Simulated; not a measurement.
# ZnBr2, space group C2/m: the orbital character of the bands

Run with the DFT code, driven from Python.

`fatbands_znbr2.py`
```python
"""Orbital character of the bands of ZnBr2."""

from pathlib import Path
import logging
import sys

import dft as az
import numpy as np
import pandas as pd

logging.basicConfig(stream=sys.stdout, format="%(levelname)s:%(name)s:%(message)s")
log = logging.getLogger("dft_job")
log.setLevel(logging.INFO)


def main() -> None:
    vectors = np.array([
        [3.16047, -2.140532, 0.0],
        [3.16047, 2.140532, 0.0],
        [-1.24067, 0.0, 6.955843],
    ])
    znbr2 = (
        az.Lattice.of(vectors)
        .atom("Zn", (0.0, 0.0, 0.0))
        .atom("Br", (0.266613, 0.266613, 0.791603))
        .atom("Br", (0.733387, 0.733387, 0.208397))
    )

    points = {"C_2": (-0.63167, -0.36833, 0.0), "Y_2": (-0.5, -0.5, 0.0), "G": (0.0, 0.0, 0.0), "M_2": (-0.5, -0.5, 0.5), "D": (-0.65026, -0.34974, 0.5)}
    calc = (
        znbr2.calculation()
        .functional("LDA")
        .basis(19 * az.Ha)
        .kpoints(mesh=(5, 5, 3))
        .occupations(az.OccupationsMethod.FIXED)
        .scf(tolerance=1e-08)
        .band_structure(list(points.values()), intervals=1)
        .fat_bands()
    )
    try:
        done = calc.run()
    except az.NonConvergedError as error:
        sys.exit(f"no convergence: {error}")
    except az.RefusalError as error:
        sys.exit(f"input refused: {error}")
    rep = done.report
    file = Path(done.write_results("results")) / "fatbands.tsv"
    names = file.read_text().splitlines()[0].lstrip("# ").split("\t")
    table = pd.read_csv(file, sep="\t", comment="#", names=names)
    near = table[table.e_minus_ef.abs() < 4]
    for ik, label in enumerate(points):
        print(label)
        for _, row in near[near.ik == ik].iterrows():
            main = row[names[4:]].astype(float).nlargest(2)
            log.info(f"   band {int(row.band):3d} {row.e_minus_ef:7.3f} eV  " + ", ".join(f"{k} {v:.2f}" for k, v in main.items()))


if __name__ == "__main__":
    main()
```

```console
$ python fatbands_znbr2.py
C_2
INFO:dft_job:   band   7  -3.828 eV  zn0_l0_4S 0.36, br1_l1_4P 0.28
INFO:dft_job:   band   8  -2.654 eV  br1_l1_4P 0.48, br2_l1_4P 0.48
INFO:dft_job:   band   9  -2.332 eV  br1_l1_4P 0.47, br2_l1_4P 0.47
INFO:dft_job:   band  10  -1.716 eV  br1_l1_4P 0.48, br2_l1_4P 0.48
INFO:dft_job:   band  11  -0.603 eV  br1_l1_4P 0.49, br2_l1_4P 0.49
INFO:dft_job:   band  12  -0.357 eV  br1_l1_4P 0.47, br2_l1_4P 0.47
INFO:dft_job:   band  13   3.898 eV  zn0_l0_4S 0.55, br1_l1_4P 0.18
Y_2
INFO:dft_job:   band   7  -3.865 eV  zn0_l0_4S 0.30, br1_l1_4P 0.26
INFO:dft_job:   band   8  -2.970 eV  br1_l1_4P 0.48, br2_l1_4P 0.48
INFO:dft_job:   band   9  -2.014 eV  br1_l1_4P 0.48, br2_l1_4P 0.48
INFO:dft_job:   band  10  -1.390 eV  br1_l1_4P 0.48, br2_l1_4P 0.48
INFO:dft_job:   band  11  -0.553 eV  br1_l1_4P 0.48, br2_l1_4P 0.48
INFO:dft_job:   band  12  -0.214 eV  br1_l1_4P 0.47, br2_l1_4P 0.47
INFO:dft_job:   band  13   3.153 eV  zn0_l0_4S 0.56, br1_l1_4P 0.17
G
INFO:dft_job:   band   7  -3.331 eV  br1_l1_4P 0.33, br2_l1_4P 0.33
INFO:dft_job:   band   8  -0.883 eV  br1_l1_4P 0.49, br2_l1_4P 0.49
INFO:dft_job:   band   9  -0.419 eV  br1_l1_4P 0.48, br2_l1_4P 0.48
INFO:dft_job:   band  10  -0.225 eV  br1_l1_4P 0.49, br2_l1_4P 0.49
INFO:dft_job:   band  11  -0.097 eV  br1_l1_4P 0.46, br2_l1_4P 0.46
INFO:dft_job:   band  12  -0.053 eV  br1_l1_4P 0.50, br2_l1_4P 0.50
INFO:dft_job:   band  13   2.896 eV  zn0_l0_4S 0.56, br1_l1_4P 0.13
M_2
INFO:dft_job:   band   7  -3.832 eV  zn0_l0_4S 0.31, br1_l1_4P 0.26
INFO:dft_job:   band   8  -2.931 eV  br1_l1_4P 0.48, br2_l1_4P 0.48
INFO:dft_job:   band   9  -1.975 eV  br1_l1_4P 0.48, br2_l1_4P 0.48
INFO:dft_job:   band  10  -1.396 eV  br1_l1_4P 0.48, br2_l1_4P 0.48
INFO:dft_job:   band  11  -0.622 eV  br1_l1_4P 0.48, br2_l1_4P 0.48
INFO:dft_job:   band  12  -0.442 eV  br1_l1_4P 0.47, br2_l1_4P 0.47
INFO:dft_job:   band  13   3.361 eV  zn0_l0_4S 0.58, br1_l1_4P 0.17
D
INFO:dft_job:   band   7  -3.822 eV  zn0_l0_4S 0.36, br1_l1_4P 0.28
INFO:dft_job:   band   8  -2.579 eV  br1_l1_4P 0.47, br2_l1_4P 0.47
INFO:dft_job:   band   9  -2.345 eV  br1_l1_4P 0.46, br2_l1_4P 0.46
INFO:dft_job:   band  10  -1.892 eV  br1_l1_4P 0.48, br2_l1_4P 0.48
INFO:dft_job:   band  11  -0.478 eV  br1_l1_4P 0.49, br2_l1_4P 0.49
INFO:dft_job:   band  12  -0.318 eV  br1_l1_4P 0.48, br2_l1_4P 0.48
```

Caveats:
- The Fermi level of a run with fixed occupations marks the highest occupied state on its mesh, not mid-gap.
- The structure comes from a database of computed cells and needn't be a stable or known phase.
- Gaps and levels are Kohn-Sham values on a finite set of k-points, without spin-orbit coupling.
- Energies are less the Fermi level and bands count from 0. Only the largest channels are printed, equivalent atoms hold more, and in degenerate sets the split between sites is arbitrary; shells that the potentials lack have no channel.
- Processor time in the engine: 3.5 s on 1 thread of Intel(R) Xeon(R) Processor @ 2.30GHz, on a shared host, peak memory 0.64 GiB.
